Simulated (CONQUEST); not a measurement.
Crystal: GaN.

```xyz
4
Lattice="3.1869 0.0000 0.0000 0.0000 3.1869 0.0000 0.0000 0.0000 4.5070" Properties=species:S:1:pos:R:3 pbc="T T T"
Ga    0.0000    0.0000    0.0000
Ga    1.5935    1.5935    2.2535
N     0.0000    1.5935    3.3803
N     1.5935    0.0000    1.1268
```

The cell is a database's computed one.

| Item | Value |
| --- | --- |
| Program | CONQUEST 1.3 |
| Task | single point |
| Functional | PBE |
| Potentials or basis | PseudoDojo NC PBE, DZP, grid cutoff 150 Ha |
| k mesh | 8 × 8 × 6 |
| Occupations | fermi-dirac, width 0.05 eV |
| Spin | no spin polarisation |

On this cell: pressure 8.7 GPa; largest force zero by symmetry; band gap on the k mesh 1.84 eV.

The same run follows on a disturbed copy (atoms moved at random, drawn with an rms of 0.05 Å):

```
Ga N
1.0
     3.18693    0.00000    0.00000
     0.00000    3.18693    0.00000
     0.00000    0.00000    4.50700
Ga N
2 2
Cartesian
  1.5841 1.6064 2.2642
  3.1776 0.0129 0.0107
  0.0063 1.5844 3.3593
  1.5998 3.1779 1.1058
```

**Question.** What changes?

**Answer.** The energy moves by +5.8 meV/atom; pressure 8.8 GPa; largest force 0.553 eV/Å; band gap on the k mesh 1.76 eV.

Forces in eV/Å, atoms in the order of the input:
```
Ga   0.242 -0.265 -0.421
Ga   0.242 -0.265 -0.421
N   -0.232  0.242  0.422
N   -0.232  0.242  0.422
```

The forces don't sum to zero, so they hold noise of the program's grid.

Caveats: the basis of atomic orbitals isn't converged, which shifts pressures, moduli and gaps; the run breaks the cell's symmetry a little (some runs).

A k mesh can miss the band edges.

Time and hardware: of two timed runs behind this (PBE single point), the shorter took 4.4 min of wall time and the longer 4.5 min, on one thread of Intel Xeon Platinum 8259CL (Skylake/Cascade Lake). Launch command: `OMP_NUM_THREADS=1 Conquest`. The hosts were shared with other jobs, which can slow a run.
